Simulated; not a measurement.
Input and command of a plane-wave DFT calculation:

```yaml
crystal:
  lattice:
    - [3.3659765256, 0.0, 0.0]
    - [-1.6829882628, 2.9150211797, 0.0]
    - [0.0, 0.0, 14.56993942]
  atoms:
    - { symbol: Hf, position: [0.66666667, 0.33333333, 0.91837065] }
    - { symbol: Hf, position: [0.33333333, 0.66666667, 0.08162935] }
    - { symbol: Hf, position: [0.33333333, 0.66666667, 0.41837065] }
    - { symbol: Hf, position: [0.66666667, 0.33333333, 0.58162935] }
    - { symbol: Pb, position: [0.66666667, 0.33333333, 0.25] }
    - { symbol: Pb, position: [0.33333333, 0.66666667, 0.75] }
    - { symbol: C, position: [0.0, 0.0, 0.0] }
    - { symbol: C, position: [0.0, 0.0, 0.5] }
basis:
  ecutwfc: 420
kpoints:
  mp_grid: { grid: [6, 6, 2] }
hamiltonian:
  xc: pbe
scf:
  occupations: { method: gaussian, width: 0.1 }
  lower_state_search: "off"
output:
  forces: true
  stress: true
  eigenvalues: true
```

```bash
dft run input.yaml --threads 1 --pin off --max-ram 2560MiB --backend cpu --events-out ev --progress --plain --runs-dir out
```

Processor: Arm Neoverse V1, 1 thread, on a host shared with other jobs.

Problem. How long does it run, and how much memory does it take?

Solution. About 11 s on 1 thread of Arm Neoverse V1, with other jobs on the host, peak memory 0.47 GiB. 
